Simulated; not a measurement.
A plane-wave DFT run (scalar-relativistic PAW potentials unless the input names others): input and command.

```yaml
crystal:
  lattice:
    - [2.8096361129, 1.6221441661, 2.2999716718]
    - [-2.8096361129, 1.6221441661, 2.2999716718]
    - [0.0, -3.2442883323, 2.2999716718]
  atoms:
    - { symbol: Ba, position: [0.0006152132, 0.0006152132, 0.0006152132] }
    - { symbol: Ti, position: [0.5106377932, 0.5106377932, 0.5106377932] }
    - { symbol: O, position: [0.4907048505, 0.4907048505, 0.9860372926] }
    - { symbol: O, position: [0.4907048505, 0.9860372926, 0.4907048505] }
    - { symbol: O, position: [0.9860372926, 0.4907048505, 0.4907048505] }
basis:
  ecutwfc: 420
kpoints:
  mp_grid: { grid: [6, 6, 6] }
hamiltonian:
  xc: pbe
  pseudopotentials: { kind: nc }
scf:
  occupations: { method: gaussian, width: 0.02 }
  max_iter: 50
output:
  forces: true
  eigenvalues: true
  stress: true
magnetization:
  spin_polarized: true
  spin_orbit: true
```

```bash
dft run input.yaml --threads 1 --pin off --max-ram 2560MiB --backend cpu --events-out ev --progress --plain --runs-dir out
```

What will the program do with this input?

The program refuses it, because of spin-orbit coupling on scalar files and without noncollinear: true (magnetization: not typed → {"spin_polarized": true, "spin_orbit": true}; hamiltonian.pseudopotentials: not typed → {"kind": "nc"}). Without those keys it is accepted.

Abridged log:
```
Error: 2 input errors — fix all and re-run
  1. inconsistent input (magnetization.spin_orbit, magnetization.noncollinear): true requires noncollinear: true — spin–orbit coupling acts on 2-spinor wavefunctions; set both flags
  2. inconsistent input (magnetization.spin_orbit, hamiltonian.pseudopotentials.kind): true requires a fully-relativistic hamiltonian.pseudopotentials.kind (nc_fr or paw_fr), or kind: all_electron without datasets and paw, which then solves Dirac's equation on LAPW. paw_fr resolves this project's PAW files (source: dft) by j as it reads them
```